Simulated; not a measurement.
# Ionic part of the dielectric constant of MgTe, mode by mode

Level of theory: DFT PBE, scalar-relativistic, plane waves, PAW. Cutoff 420 eV, 12×12×12 k-points (Γ-centred), fixed occupations. No spin polarisation. Phonons by linear response, acoustic sum rule imposed.

Space group Fm-3m (No. 225), cubic, a = 5.975 Å. Mg has 6 Te at 2.99 Å; Te has 6 Mg at 2.99 Å.

It was relaxed at this level from a Materials Project cell. Spin–orbit coupling is left out, which matters for heavy elements.

The primitive cell has V = 53.33 Å³ and ε∞,zz = 8.885. Each polar mode adds Δε = (4.92064×10⁷/V)·S/ν² along z, with S its oscillator strength in e²/amu, ν in cm⁻¹ and V in Å³.

Problem. From these modes, find each Δε and ε0,zz.
```csv
ν (cm⁻¹),S_zz (e²/amu)
139.01,0.3721
```

Solution.
| ν (cm⁻¹) | Δε |
| --- | --- |
| 139.01 | 17.77 |

The sum is 17.77, so ε0,zz = 26.66; the run's tensor has 26.65.

Problem. Where do the longitudinal modes lie for a wave vector along z?

Solution. At 240.76 cm⁻¹. The Lyddane–Sachs–Teller product Π(ν_LO/ν_TO)² = 3.00 agrees with ε0/ε∞ = 3.00.

Timing: the PBE phonon run behind this took 80 s on one thread of Intel Xeon 6975P-C (Granite Rapids), with a peak memory of 0.95 GiB. Launch command: `dft run input.yaml --threads 1 --pin off --max-ram 2560MiB --backend cpu --events-out ev --progress --plain --runs-dir out`. The host was shared, so the time is rough. The program was a development build.
